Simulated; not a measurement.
## Stability of a relaxed cell of LiBH4

Atoms and cell were relaxed at zero pressure (10.3 % in volume from the start). The relaxed cell:

```
CELL_PARAMETERS angstrom
-6.27627 0.00000 0.00000
0.00000 -2.82342 2.82304
0.00000 2.82342 2.82304
ATOMIC_POSITIONS crystal
H 0.75000 0.17106 0.74403
H 0.25000 0.74403 0.17106
Li 0.00000 0.00907 0.00907
Li 0.50000 0.00907 0.00907
B 0.75000 0.01274 0.48439
B 0.25000 0.48439 0.01274
H 0.90781 0.83560 0.46691
H 0.09219 0.46691 0.83560
H 0.59219 0.83560 0.46691
H 0.40781 0.46691 0.83560
H 0.75000 0.22815 0.26885
H 0.25000 0.26885 0.22815
```

Space group Ama2 (No. 40); conventional cell a = 6.276 Å, b = 5.647 Å, c = 5.646 Å, α = 90.00°, β = 90.00°, γ = 90.00°.

Computed with plane-wave PAW DFT: r2SCAN, 500 eV cutoff, 3×5×5 Γ-centred mesh, gaussian occupations of width 0.038 eV. Spin: none; no U, no spin-orbit coupling.

Q: What is its formation energy?

A: -0.353 eV an atom at 0 K against the elements' lowest computed crystals and the free molecules of gases, with no empirical correction.

Q: Does it lie on the convex hull?

A: Among the phases that we computed and relaxed alike, the lowest mixture with other formulas is 56 % H2 + 22 % LiB3 + 22 % LiH (shares of atoms). The cell lies 188 meV an atom below it, so this formula doesn't split. Another structure of the same formula lies 21 meV an atom lower, so this cell is a metastable form.

The start was: a database entry at a slightly scaled volume.

Caveats: differences under 20 meV an atom lie within the error of meshes and cutoff; the relaxation keeps the start's symmetry, so a distorted cell may lie lower; zero-point energy is left out, some tens of meV an atom in hydrides, and rivals outside our set may lie lower.

Timing: the run behind this (12 atoms in its input) took 42 s of wall time on 2 threads of Arm Neoverse V2. Command: `dft run input.yaml --threads 2 --pin off --max-ram 3584MiB --backend cpu --events-out ev --progress --plain --runs-dir out`. The host was shared, and the program was a development build.
